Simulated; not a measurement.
Runs of the program on InBi. The structure is tetragonal, space group P4/nmm (No. 129). Conventional cell: a = 4.959 Å, b = 4.959 Å, c = 4.840 Å, α = 90.00°, β = 90.00°, γ = 90.00°. Bi (site symmetry 4mm) is surrounded by 4 In at 3.12 Å. In (site symmetry -4m2) is surrounded by 4 Bi at 3.12 Å and 4 In at 3.51 Å.

| task | level | spin | cell | cutoff (eV) | points for each segment of the path | gap on the mesh (eV) | pressure (GPa) | largest force (eV/Å) |
| --- | --- | --- | --- | --- | --- | --- | --- | --- |
| band structure | PBEsol | SOC, no magnetisation | as given | 420 | 14 | none | 0.0 | 0.01 |
| relaxation of cell and atoms | r2SCAN+rVV10 | off | relaxed | 500 | - | - | 0.0 | - |
| band structure | BLYP | off | as given | 420 | 14 | none | (a) | (b) |
| band structure | LDA | SOC, no magnetisation | as given | 420 | 14 | none | -1.4 | 0.12 |

Alike in all rows: potentials or basis built-in PAW; k mesh 6 × 6 × 6; smearing fermi-dirac 0.05 eV.

Problem. Fill in the values left out.

Solution. (a) 5.7; (b) 0.05.

Caveats: the PAW data sets come from PBE, with cores solved anew for the run's functional, which leaves a small shift of forces and pressure; spin-orbit coupling is left out, which moves the levels of the heavy elements (some runs); the plane-wave basis is chosen anew once the cell has moved, so the energies of steps on either side of that aren't comparable (some runs).

A k mesh can miss the band edges, and rows without SOC leave out spin-orbit coupling on Bi, In.

A gap of «none» marks a metal or a gap under the smearing width.

Runs at the PBE level aren't shown here.

Run times: 4 timed runs behind this (inputs of 4 atoms) took 13 s to 3.1 min of wall time each, on 2 threads of Arm Neoverse V2. For example: BLYP band structure, 13 s; PBEsol band structure with spin-orbit coupling, 1.9 min; LDA band structure with spin-orbit coupling, 3.1 min. Launch command: `dft run input.yaml --threads 2 --pin off --max-ram 5120MiB --backend cpu --events-out ev --progress --plain --runs-dir out`. Each time covers all that its run computed. The hosts were shared, and the program was a development build.
